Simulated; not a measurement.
## A vibration from a frozen displacement in SrTiO₃

These are results of DFT PBE, scalar-relativistic, plane waves, PAW, not measurements. Cutoff 420 eV, Γ-centred 8×8×8 k-points, Gaussian smearing of 0.05 eV. No spin polarisation. Energies are free energies at this smearing, counted from the undisturbed cell; pressure is positive in compression.

The starting cell (relaxed at this level; it needn't be the usual structure):

```
CELL_PARAMETERS angstrom
3.93640 0.00000 0.00000
0.00000 3.93640 0.00000
0.00000 0.00000 3.93640
ATOMIC_POSITIONS crystal
Sr 0.00000 0.00000 0.00000
Ti 0.50000 0.50000 0.50000
O 0.00000 0.50000 0.50000
O 0.50000 0.00000 0.50000
O 0.50000 0.50000 0.00000
```

Atom 2 (Ti) is moved by x along the Cartesian unit vector (1.000, 0.000, 0.000); the cell and all other atoms stay fixed. The cell's volume is 61.00 Å³; the moved atoms weigh 47.867 u together and the others 135.617 u. Some rows repeat others by symmetry and weren't run.

```
  x (Å)  ΔE (meV/cell) total force on the moved atoms along the move (eV/Å) pressure (GPa)
-0.6000        4853.15                                               30.4102         34.5198
-0.5400        3277.90                                               22.4336         26.3647
-0.4800        2126.40                                               16.2002         19.7338
-0.4200        1307.22                                               11.3048         14.3145
-0.3600         747.97                                                7.5049          9.9350
-0.3000         387.86                                                4.6441          6.5002
-0.2400         174.47                                                2.5936          3.9223
-0.1800          62.88                                                1.2301          2.0929
-0.1200          15.48                                                0.4348          0.8936
 0.0000           0.00                                                0.0000          0.0077
 0.1200          15.48                                               -0.4348          0.8936
 0.1800          62.88                                               -1.2301          2.0929
 0.2400         174.47                                               -2.5936          3.9223
 0.3000         387.86                                               -4.6441          6.5002
 0.3600         747.97                                               -7.5049          9.9350
 0.4200        1307.22                                              -11.3048         14.3145
 0.4800        2126.40                                              -16.2002         19.7338
 0.5400        3277.90                                              -22.4336         26.3647
 0.6000        4853.15                                              -30.4102         34.5198
```

What frequency belongs to this motion?

The force constant is k = −dF/dx = 3.623 eV/Å², from the parabola through x = -0.1200, 0 and 0.1200. In every cell the moved atoms swing against the rest, so the mass is μ = m₁m₂/(m₁ + m₂) = 35.380 u, and ν̃ = 521.5 cm⁻¹ × √(|k|/μ) = 167 cm⁻¹. Steps this long are already anharmonic: the energies of the same points give k = 2.150 eV/Å², so the harmonic k is uncertain by that gap or more. The pattern needn't be a normal mode: ν̃² is then a weighted mean of the squared nonzero frequencies at the zone centre of this cell, taken without macroscopic field, so it lies between the lowest and the highest of them.

How far does the harmonic law reach?

At x = -0.600 Å, kx²/2 = 652.20 meV against the computed 4853.15 meV (+644.1 %): the well stiffens in this direction at large amplitude.

The pressure changes with x². What does that say about the frequency under compression?

With E = k(V)x²/2, k ∝ V^(−2γ) and x scaling with the cell as V^(1/3), P − P0 = −∂E/∂V = (2γ − 2/3) ΔE/V. At x = 0.1800 Å, V(P − P0) = 61.00 × 2.08519 / 160.2 eV = 793.84 meV and ΔE = 62.88 meV, so γ = 1/3 + V(P − P0)/(2ΔE) = 6.65. This is the Grüneisen parameter of the motion under uniform scaling of the cell: shrinking the cell evenly by 1 % in volume raises the frequency by about 6.65 %. Values this far from the 1 to 3 of most solids mark a soft motion whose force constant is small beside what it shares with volume.

Many cubic perovskites lower their energy by tilts or polar distortions; a scan of this one displacement doesn't rule them out.

Cost: 10 runs of about 1.7 core-minutes in all, on Intel Xeon Platinum 8259CL (Skylake/Cascade Lake) (shared hosts).

Titanium moved alone finds no off-centre minimum among the sampled points, but its well is strikingly flat at the bottom and steep further out. The energy grows much faster than quadratically even over the shortest steps, so the true harmonic frequency probably lies well below 167 cm⁻¹.

This shape fits the near-ferroelectric character of SrTiO₃. Mixing of empty Ti 3d with filled O 2p states, together with long-range dipolar forces, favours off-centring and almost cancels the short-range repulsion. At larger displacements the repulsion from the approached oxygen wins. Compression strengthens that repulsion more than the polar attraction, which explains the rising pressure and agrees with the known hardening of the polar mode under pressure.

The Grüneisen value of 6.65 supports this direction of change but is not a harmonic constant: the pressure rise per unit of energy falls steadily with amplitude, so the small-displacement limit is probably larger.
